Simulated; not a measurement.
⁹³Nb nuclear quadrupole resonance in Nb₃Al₂N

Cell: a computed structure from the Materials Project (it need not be an observed phase).

```cif
data_Nb3Al2N
_symmetry_space_group_name_H-M 'P4_132'
_symmetry_Int_Tables_number 213
_cell_length_a 7.0634
_cell_length_b 7.0634
_cell_length_c 7.0634
_cell_angle_alpha 90.000
_cell_angle_beta 90.000
_cell_angle_gamma 90.000
loop_
_atom_site_label
_atom_site_type_symbol
_atom_site_symmetry_multiplicity
_atom_site_Wyckoff_symbol
_atom_site_fract_x
_atom_site_fract_y
_atom_site_fract_z
Al Al 8 c 0.1786 0.8214 0.3214
Nb Nb 12 d 0.7954 0.9546 0.3750
N N 4 a 0.8750 0.1250 0.6250
```

One atom of each set is listed.

Level of theory: DFT, PBE, plane waves and PAW, scalar-relativistic, 420 eV cutoff, Γ-centred 5×5×5 k-points, Fermi–Dirac smearing 0.05 eV.

⁹³Nb: I = 9/2, Q = -320.0 mb (year-2017 value). Static lattice, zero field.

Q: The simulated lines lie at 4.89, 5.77, 9.08, 10.7, 12.2 MHz. What are |C_Q|, η and |V_zz| at Nb?

A: For I = 9/2 and η = 0 the lines are |C_Q|/24 times 1, 2, 3 and 4; η shifts the lowest up most. At large η the states mix, and weaker lines appear at sums of the main ones; lines under 5 % of the strongest are left out. Here |C_Q| = 73.9 MHz, η = 0.30 and |V_zz| = 9.55 × 10²¹ V/m². The calculation gives V_zz positive; the lines don't show the sign. The site has 2 N at 2.21 Å, angle 156°.

The run finds no gap above 0.1 eV (a metal, or nearly one), so the gradients can move by 10 % or more with the k-mesh. Without spin–orbit coupling (the program notes it for Nb) the gradients can shift by some per cent, and by up to a factor of two, as the program warns.

Cost: the run behind this (24 atoms in its input) needed 72 s (wall time) on one thread of Arm Neoverse V1. The command was `dft run input.yaml --threads 1 --pin off --max-ram 2560MiB --backend cpu --events-out ev --progress --plain --runs-dir out`. The host was shared, so the time is rough. The program was a development build.
